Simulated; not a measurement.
## Calculated electric field gradients for SbBr3

The cell is a computed structure from the Materials Project (it need not be an observed phase), atoms as given.

Space group Pnma (No. 62); a = 8.4863, b = 9.9437, c = 6.8743 Å.

```csv
site,Wyckoff,site symmetry,x,y,z
Sb,4c,.m.,0.4938,0.2500,0.4791
Br5,8d,1,0.3201,0.9340,0.6395
Br6,4c,.m.,0.0769,0.2500,0.6671
```

One atom of each set is listed.

Computed with an electronic-structure code: DFT, r2SCAN, plane waves and PAW, scalar-relativistic, 500 eV cutoff, Γ-centred 4×3×4 k-points, Fermi–Dirac smearing 0.02 eV.

C_Q = eQV_zz/h, which is 24.18 MHz for Q = 1 b and V_zz = 10²¹ V/m²; η = (V_xx − V_yy)/V_zz.

123Sb: I = 7/2, Q = -692.0 mb; ⁷⁹Br: I = 3/2, Q = 308.7 mb. Quadrupole moments are those of Pyykkö's year-2017 table.

(1) Give the quadrupolar parameters of the distinct sites.

## Answers

(1) 

| site | atoms | first shell | V_zz (10²¹ V/m²) | η | C_Q (MHz) |
| --- | --- | --- | --- | --- | --- |
| Sb | 4 | 3 Br at 2.53–2.55 Å | -21.7 | 0.17 | 363 |
| Br5 | 8 | 1 Sb at 2.55 Å | 44.9 | 0.14 | 335 |
| Br6 | 4 | 1 Sb at 2.53 Å | 47.2 | 0.04 | 353 |

At Br5 and Br6 V_zz points along its bond to Sb (within 1°) in each case. At Sb V_zz stands upright on the plane through its three neighbours (within 1°).

Without spin–orbit coupling (the program notes it for Sb) the gradients can shift by some per cent, and by up to a factor of two, as the program warns. With these PAW files V_zz is typically within 2 to 3 % of all-electron values, but misses above 10 % occur on Sb.

Hardware: 1 thread of Arm Neoverse V1 (aarch64; 8 cores open to the job, memory cap 2.5 GiB, no GPU), a shared host with a load of 0.3 a core. Wall time 3 min, CPU time 3 min, peak memory 2.1 GiB.
